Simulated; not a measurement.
# InAs (Fm-3m): settings compared, part 2 of 2

### 3 Band structure, PBEsol

Contents of input.yaml:

```yaml
crystal:
  lattice:
    - [0.0, 2.877304, 2.877304]
    - [2.877304, 0.0, 2.877304]
    - [2.877304, 2.877304, 0.0]
  atoms:
    - { symbol: In, position: [0.5, 0.5, 0.5] }
    - { symbol: As, position: [0.0, 0.0, 0.0] }
hamiltonian:
  xc: pbesol
  pseudopotentials: { kind: paw }
kpoints:
  mp_grid: { grid: [8, 8, 8] }
  band_path:
    path:
      - [[0.0, 0.0, 0.0], [0.5, 0.0, 0.5], [0.5, 0.25, 0.75], [0.375, 0.375, 0.75], [0.0, 0.0, 0.0], [0.5, 0.5, 0.5], [0.625, 0.25, 0.625], [0.5, 0.25, 0.75], [0.5, 0.5, 0.5], [0.375, 0.375, 0.75]]
      - [[0.625, 0.25, 0.625], [0.5, 0.0, 0.5]]
    npoints: 14
scf:
  occupations: { method: fermi_dirac, width: 0.05 }
  n_extra_bands: 6
output:
  forces: true
  stress: true
  eigenvalues: true
  fatbands: false
```

Potentials or basis: built-in PAW.

The run is started by

```console
> dft run input.yaml --threads 2 --pin off --max-ram 5632MiB --backend cpu --events-out ev --progress --plain --runs-dir out
```

The log of the run:

```text
Warning: RAYON_NUM_THREADS=2 ignored (pool sized by the plan → 2); use --threads N
scf.n_extra_bands = 6 over 14 filled bands (N_el = 28.0): the run solves 20 bands
Engine: dft, aarch64-unknown-linux-gnu
Pseudopotentials: kind: paw
Pseudopotential: In, paw, valence charge 13, recommended cutoff 420 eV (normal), In.paw
Pseudopotential: As, paw, valence charge 15, recommended cutoff 420 eV (normal), As.paw
Functional definition: PBEsol
  exchange = pbesol_x
  correlation = pbesol_c
Crystal: 2 atoms, lattice volume = 47.642 Å³
Basis set: ecut = 420 eV, 941 PW (Γ), exchange–correlation on 60×60×60 points (8 copies of the dense FFT grid, shifted against one another)
Bands: 20, of which v1, the nominal top of the filled ones, is band 14 counted from 1 (13 counted from 0)
Symmetry: 48 space group operations
Space group: Fm-3m (ITA 225), of the structure as read, at distance tolerance 3.6e-5 Å
k-points: 29 of 512
Non-local potential: In, projectors of the file, l = 0: 2, l = 1: 2, l = 2: 2, l = 3: 2
Non-local potential: As, projectors of the file, l = 0: 2, l = 1: 2, l = 2: 3, l = 3: 1
PAW form: soft (Blöchl's): semilocal exchange-correlation on the pseudo side does not see the compensation charge
PAW frozen core: In, regenerated for the run's functional, and the local potential with it (the file was generated under x = pbe(κ = 0.804, μ = 0.2195149727645171), c = pbe(β = 0.06672455060314922))
PAW frozen core: As, regenerated for the run's functional, and the local potential with it (the file was generated under x = pbe(κ = 0.804, μ = 0.2195149727645171), c = pbe(β = 0.06672455060314922))
PAW one-centre angular grid: In, 590 points (default); XC on 64 Gauss nodes
PAW one-centre angular grid: As, 590 points (default); XC on 64 Gauss nodes
Initial density: superposition of atomic densities (neutral atoms: chi_scale 0, normalization atom), corrected by the library's trained network
Initial wavefunctions: pseudopotential atomic-orbital guess
[... 18 lines left out ...]
--- Per-component energies (eV) ---
  E_band       = -261.347583
  E_kinetic    = 344.835416
  E_local      = -2792.009202  (includes V_loc(G=0)·N_el)
  E_nonlocal   = -300.194655
  E_hartree    = 1367.619533
  E_xc         = -291.755744
  E_vxc        = -178.564025  (∫ρ·V_xc dr)
  E_paw        = -5876.376489  (= ΣΔE_a)
  E_vpaw       = -70.654351  (= ΣTr[D̂ρ^β])
  E_aug_tail   = 0.000033  (compensation charges beyond the density's cutoff)
  E_ewald      = -2791.834149
  E_core_change = 1.202331  (= ΣΔE_core)
  E_smearing   = -0.010788  (= −TS)
  E_closure    = -0.000000  (closes the sum)
  Σ components = -10338.523714   (vs F -10338.523714, Δ=0.00e0)
--- Forces (eV/Å), atoms counted from 1 ---
  atom   1  In     0.00000000     0.00000000    -0.00000000
  atom   2  As    -0.00000000     0.00000000     0.00000000
  max |Σ_I F_I| component: 4.49e-29 eV/Å
--- Stress (GPa, compression-positive) ---
       -3.306334       0.000000       0.000000
       -0.000000      -3.306334       0.000000
       -0.000000      -0.000000      -3.306334
  P = ⅓ Tr σ = -3.3063 GPa (-33.063 kbar)
--- Band table (eV; the first three rows and the last of 29) ---
  k-point 0: bands = ["-25.5189", "-25.5189", "-25.5129", "-25.5129", "-25.5129", "-4.5584", "-4.5584", "-4.5367", "-4.5367", "-4.5367", "-2.4595", "8.9374", "9.4610", "9.4610", "9.4610", "16.8247", "16.8247", "16.8247", "17.1103", "17.1103"]
  k-point 1: bands = ["-25.5189", "-25.5189", "-25.5129", "-25.5128", "-25.5128", "-4.5647", "-4.5647", "-4.5370", "-4.5297", "-4.5297", "-2.2914", "7.2582", "9.4885", "9.4885", "10.8637", "15.5854", "15.8909", "15.8909", "17.1289", "17.3506"]
  k-point 2: bands = ["-25.5187", "-25.5187", "-25.5127", "-25.5125", "-25.5125", "-4.5829", "-4.5829", "-4.5389", "-4.5102", "-4.5102", "-1.8149", "5.3762", "9.5865", "9.5865", "11.7373", "14.4188", "14.4188", "14.6349", "17.3468", "18.3945"]
  k-point 28: bands = ["-25.5191", "-25.5184", "-25.5124", "-25.5124", "-25.5115", "-4.7574", "-4.5673", "-4.5192", "-4.5192", "-4.4568", "0.0964", "4.8961", "5.9465", "5.9465", "11.8389", "13.6974", "16.4359", "16.4359", "20.2111", "20.2111"]
```

bands.tsv:

```text
# k_distance	band_0	band_1	band_2	band_3	band_4	band_5	band_6	band_7	band_8	band_9	band_10	band_11	band_12	band_13	band_14	band_15	band_16	band_17	band_18	band_19
[... 159 lines left out ...]
6.953672	-35.183127	-35.182106	-35.177109	-35.175319	-35.175315	-14.492960	-14.237408	-14.189601	-14.121244	-14.120859	-9.569086	-4.713403	-3.140235	-2.225672	-2.068891	3.854094	9.052496	9.094798	9.897844	13.233368
6.981246	-35.183132	-35.182104	-35.177117	-35.175312	-35.175311	-14.494133	-14.237893	-14.189003	-14.120784	-14.120688	-9.569084	-4.721789	-3.016113	-2.235828	-2.189619	3.823406	9.119141	9.130024	9.928964	13.160720
7.008819	-35.183134	-35.182104	-35.177120	-35.175310	-35.175310	-14.494526	-14.238056	-14.188804	-14.120632	-14.120632	-9.569092	-4.724585	-2.965364	-2.239219	-2.239219	3.813155	9.141920	9.141920	9.939417	13.135902
```

Run time: 2.5 s. Hardware: 2 threads of Arm Neoverse V1, shared host; peak memory 0.33 GiB.

What came out:

```yaml
Free_energy: -10338.5237 eV
Pressure: -3.3 GPa
Band_gap_on_the_k_mesh: none (metal or under the smearing width)
```

Levels at the corners of the path, in eV from the Fermi level:
```tsv
point	band 11	band 12	band 13	band 14	band 15	band 16	band 17	band 18
Γ	-12.12	-0.73	-0.20	-0.20	-0.20	7.16	7.16	7.16
X	-9.57	-4.72	-2.97	-2.24	-2.24	3.81	9.14	9.14
W	-9.57	-4.77	-3.72	-3.72	2.18	4.03	6.77	6.77
K	-9.65	-5.07	-4.19	-1.60	-0.16	5.44	6.69	7.86
Γ	-12.12	-0.73	-0.20	-0.20	-0.20	7.16	7.16	7.16
L	-10.46	-6.53	0.18	0.18	2.05	3.24	3.24	4.36
U	-9.65	-5.07	-4.19	-1.60	-0.16	5.44	6.69	7.86
W	-9.57	-4.77	-3.72	-3.72	2.18	4.03	6.77	6.77
L	-10.46	-6.53	0.18	0.18	2.05	3.24	3.24	4.36
K	-9.65	-5.07	-4.19	-1.60	-0.16	5.44	6.69	7.86
U	-9.65	-5.07	-4.19	-1.60	-0.16	5.44	6.69	7.86
X	-9.57	-4.72	-2.97	-2.24	-2.24	3.81	9.14	9.14
```

Caveat: spin-orbit coupling is left out, which moves the levels of the heavy elements; the PAW data sets come from PBE, with cores solved anew for the run's functional, which leaves a small shift of forces and pressure.

### 4 Band structure, PBEsol, spin-orbit coupling, no magnetisation

input.yaml: that of step 3 with these lines changed.

```diff
@@ -10,5 +10,8 @@
   xc: pbesol
-  pseudopotentials: { kind: paw }
+  pseudopotentials: { kind: paw_fr }
+magnetization:
+  noncollinear: true
+  spin_orbit: true
 kpoints:
-  mp_grid: { grid: [8, 8, 8] }
+  mp_grid: { grid: [6, 6, 6] }
   band_path:
@@ -25,2 +28,6 @@
   eigenvalues: true
-  fatbands: false
+  fatbands: true
+  write_density: true
+  write_potential: true
+  elf: true
+  volumetric_format: npy
```

The run is started by

```console
> dft run input.yaml --threads 2 --pin off --max-ram 5632MiB --backend cpu --events-out ev --progress --plain --runs-dir out
```

Run time: 31 s. Hardware: 2 threads of Arm Neoverse V1, shared host; peak memory 0.55 GiB.

It converged, with:

```
Free energy            : -10340.5558 eV
Pressure               : -3.3 GPa
Band gap on the k mesh : none (metal or under the smearing width)
```

Levels at the corners of the path, in eV from the Fermi level:
```tsv
point	band 26	band 27	band 28	band 29	band 30	band 31
Γ	-0.51	-0.11	-0.11	-0.11	-0.11	6.90
X	-3.01	-2.40	-2.40	-2.16	-2.16	3.77
W	-3.77	-3.76	-3.76	2.14	2.14	3.97
K	-4.24	-1.65	-1.65	-0.20	-0.20	5.39
Γ	-0.51	-0.11	-0.11	-0.11	-0.11	6.90
L	0.05	0.24	0.24	1.98	1.98	3.04
U	-4.24	-1.65	-1.65	-0.20	-0.20	5.39
W	-3.77	-3.76	-3.76	2.14	2.14	3.97
L	0.05	0.24	0.24	1.98	1.98	3.04
K	-4.24	-1.65	-1.65	-0.20	-0.20	5.39
U	-4.24	-1.65	-1.65	-0.20	-0.20	5.39
X	-3.01	-2.40	-2.40	-2.16	-2.16	3.77
```

Caveat: the PAW data sets come from PBE, with cores solved anew for the run's functional, which leaves a small shift of forces and pressure.

### 5 Band structure, RPBE

input.yaml: that of step 4 with these lines changed.

```diff
@@ -9,9 +9,6 @@
 hamiltonian:
-  xc: pbesol
-  pseudopotentials: { kind: paw_fr }
-magnetization:
-  noncollinear: true
-  spin_orbit: true
+  xc: rpbe
+  pseudopotentials: { kind: paw }
 kpoints:
-  mp_grid: { grid: [6, 6, 6] }
+  mp_grid: { grid: [8, 8, 8] }
   band_path:
@@ -28,6 +25,2 @@
   eigenvalues: true
-  fatbands: true
-  write_density: true
-  write_potential: true
-  elf: true
-  volumetric_format: npy
+  fatbands: false
```

The run is started by

```console
> dft run input.yaml --threads 2 --pin off --max-ram 5632MiB --backend cpu --events-out ev --progress --plain --runs-dir out
```

It took 3.7 s on 2 threads of Arm Neoverse V1, shared host; peak memory 0.33 GiB.

Results (log left out):

```
Free energy            : -10468.3060 eV
Pressure               : 1.7 GPa
Band gap on the k mesh : none (metal or under the smearing width)
```

Levels at the corners of the path, in eV from the Fermi level:
```
point  band 10  band 11  band 12  band 13  band 14  band 15  band 16  band 17  band 18  band 19
    Γ   -14.36   -12.09    -0.59    -0.22    -0.22    -0.22     7.16     7.16     7.16     7.54
    X   -14.28    -9.56    -4.70    -2.87    -2.24    -2.24     3.88     9.24     9.24    10.06
    W   -14.28    -9.56    -4.71    -3.70    -3.70     2.19     4.11     6.83     6.83    10.64
    K   -14.29    -9.64    -5.02    -4.17    -1.60    -0.10     5.50     6.74     7.95     8.55
    Γ   -14.36   -12.09    -0.59    -0.22    -0.22    -0.22     7.16     7.16     7.16     7.54
    L   -14.30   -10.43    -6.49     0.15     0.15     2.17     3.30     3.30     4.44    10.67
    U   -14.29    -9.64    -5.02    -4.17    -1.60    -0.10     5.50     6.74     7.95     8.55
    W   -14.28    -9.56    -4.71    -3.70    -3.70     2.19     4.11     6.83     6.83    10.64
    L   -14.30   -10.43    -6.49     0.15     0.15     2.17     3.30     3.30     4.44    10.67
    K   -14.29    -9.64    -5.02    -4.17    -1.60    -0.10     5.50     6.74     7.95     8.55
    U   -14.29    -9.64    -5.02    -4.17    -1.60    -0.10     5.50     6.74     7.95     8.55
    X   -14.28    -9.56    -4.70    -2.87    -2.24    -2.24     3.88     9.24     9.24    10.06
```

Caveat: spin-orbit coupling is left out, which moves the levels of the heavy elements; the PAW data sets come from PBE, with cores solved anew for the run's functional, which leaves a small shift of forces and pressure.

### 6 Overview

| level | spin | k mesh | gap on the mesh (eV) | pressure (GPa) |
| --- | --- | --- | --- | --- |
| LDA | SOC, no magnetisation | 6 × 6 × 6 | none | -5.1 |
| PBEsol | off | 8 × 8 × 8 | none | -3.3 |
| PBEsol | SOC, no magnetisation | 6 × 6 × 6 | none | -3.3 |
| RPBE | off | 8 × 8 × 8 | none | 1.7 |

Alike in all rows: task band structure; potentials or basis built-in PAW; cell as given; cutoff (eV) 420; smearing fermi-dirac 0.05 eV.

The pressure there spans -5.1 GPa (LDA) to 1.7 GPa (RPBE); a positive pressure means that this level wants a larger cell, a negative one a smaller.

Caveats: the PAW data sets come from PBE, with cores solved anew for the run's functional, which leaves a small shift of forces and pressure; spin-orbit coupling is left out, which moves the levels of the heavy elements (some runs).

Total energies depend on the potentials used, so only differences within one code and one set of settings carry meaning.
